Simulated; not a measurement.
SrSnP: pressure against volume

SrSnP, P4/nmm, a = 4.391 Å, c = 9.042 Å. The structure is a Materials Project entry; whether it is the stable form wasn't checked. The program: PBE, PAW, 420 eV, Γ-centred 8×8×4 mesh on 6 atoms, Gaussian smearing 0.10 eV; no spin polarisation. Shape and atoms are relaxed at each volume; pressure is positive in compression.

| V (Å³/atom) | P (GPa) |
| --- | --- |
| 25.564 | 6.91 |
| 26.436 | 4.76 |
| 27.307 | 2.93 |
| 28.179 | 1.35 |
| 29.050 | 0.00 |
| 29.922 | ? |
| 30.793 | -2.12 |
| 31.955 | -3.20 |

Task: Take V0 = 29.050 Å³/atom, fit the third-order Birch–Murnaghan form to the other rows, and predict the missing pressure.

Result: With the Eulerian strain f = ½[(V0/V)^(2/3) − 1] and y = P/[3f(1 + 2f)^(5/2)], the form is the line y = B0 + 1.5 B0 (B0′ − 4) f. Rows (f, y): 0.04448, 41.8; 0.03244, 41.8; 0.02106, 41.8; 0.01025, 41.7; -0.01905, 40.9; -0.03078, 40.6. Means f = 0.009733, y = 41.433; Σ(Δf)² = 0.004321, ΣΔfΔy = 0.07447; the slope is their ratio. y = 41.27 + 17.23 f GPa, so B0 = 41.3 GPa and B0′ = 4 + 2 × (17.23)/(3 × 41.27) = 4.28. At V = 29.922, f = -0.00976, y = 41.10 and P = -1.15 GPa. The run gave -1.14 GPa, so the fit is 0.01 GPa too low, within the rms miss on the fitted rows (0.02 GPa).

Cost: 8 runs of about 11 core-minutes in all, on Arm Neoverse V2 (shared hosts).